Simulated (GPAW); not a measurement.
MnAu:

```
CELL_PARAMETERS angstrom
6.41552 0.00000 0.00000
0.00000 3.20776 0.00000
0.00000 0.00000 3.20776
ATOMIC_POSITIONS crystal
Au 0.00000 0.00000 0.00000
Au 0.50000 0.00000 0.00000
Mn 0.25000 0.50000 0.50000
Mn 0.75000 0.50000 0.50000
```

The cell comes from a database or a generator and needn't be the stable form of this composition.

Base run:

| Item | Value |
| --- | --- |
| Program | GPAW 26.7.0 |
| Functional | LDA |
| Potentials or basis | the program's PAW data sets (release 1.2.1) made for this functional |
| Cutoff | 600 eV |
| Basis | pw |
| k mesh | 4 × 8 × 8 |
| Occupations | fermi-dirac, width 0.05 eV |
| Spin | collinear spin, ferromagnetic start |
| Starting moments | [0.0, 0.0, 5.5, 5.5] μB |

Its results: band gap on the k mesh none (metal or under the smearing width); pressure -10.7 GPa; net moment 7.88 μB per cell; site moments Au +0.06; Mn +3.65 μB.

Task: The run is repeated on the same cell with these changes: spin from collinear spin, ferromagnetic start to collinear spin, antiferromagnetic start; moments at the start from [0.0, 0.0, 5.5, 5.5] to [0.0, 0.0, 5.5, -5.5]. What comes out?

Result: Band gap on the k mesh none (metal or under the smearing width); pressure -10.9 GPa; net moment 0.00 μB per cell; site moments Au +0.00; Mn +3.71, -3.71 μB.

Caveats: with these Cu and Au data sets, volumes or pressures lay over 1.5 % or 2 GPa off other programs in two to four cells of ten.

Of two timed runs behind this (LDA single point; inputs of 4 atoms), the shorter needed 2.8 min of wall time and the longer 3.1 min, on one thread of Arm Neoverse V2. The hosts were shared with other jobs.
